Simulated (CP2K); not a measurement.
The system is SiTe2.

```
Te Si
1.0
     3.80047    0.00000    0.00000
    -1.90024    3.29130    0.00000
     0.00000    0.00000    7.07909
Te Si
2 1
Direct
  0.66667 0.33333 0.22659
  0.33333 0.66667 0.77341
  0.00000 0.00000 0.00000
```

The cell comes from a database or a generator and needn't be the stable form of this composition.

Base run:

| Item | Value |
| --- | --- |
| Program | CP2K 2026.2 |
| Functional | PBEsol |
| Potentials or basis | POTENTIAL_UZH Te GTH-PBE-q6, Si GTH-PBE-q4; TZVP-MOLOPT-PBE-GTH basis |
| Density cutoff | 6123 eV |
| k mesh | 8 × 8 × 4 |
| Occupations | gaussian, width 0.02 eV |
| Spin | no spin polarisation |

Its results: band gap on the k mesh none (metal or under the smearing width); pressure 0.2 GPa; largest force 0.435 eV/Å.

Q: The run is repeated on the same cell with these changes: functional from PBEsol to PBE. What comes out?

A: Band gap on the k mesh none (metal or under the smearing width); pressure 1.4 GPa; largest force 0.397 eV/Å.

PBE binds less tightly than PBEsol, so the same cell stands under more pressure.

Caveats: this functional lacks dispersion, which binds the layers, so the pressure and a relaxed spacing across them are unreliable; the basis of atomic orbitals isn't converged, which shifts pressures, moduli and gaps; the potentials were made for another functional, which shifts forces and pressure (some runs).

Wall times with 3 atoms in the input: PBEsol single point, 17 s; PBE single point, 21 s. They ran on one thread of Arm Neoverse V1. Launch command: `OMP_NUM_THREADS=1 cp2k.psmp -i site2_scf.inp -o site2_scf.out`. This isn't a like-for-like benchmark. The hosts were shared with other jobs.
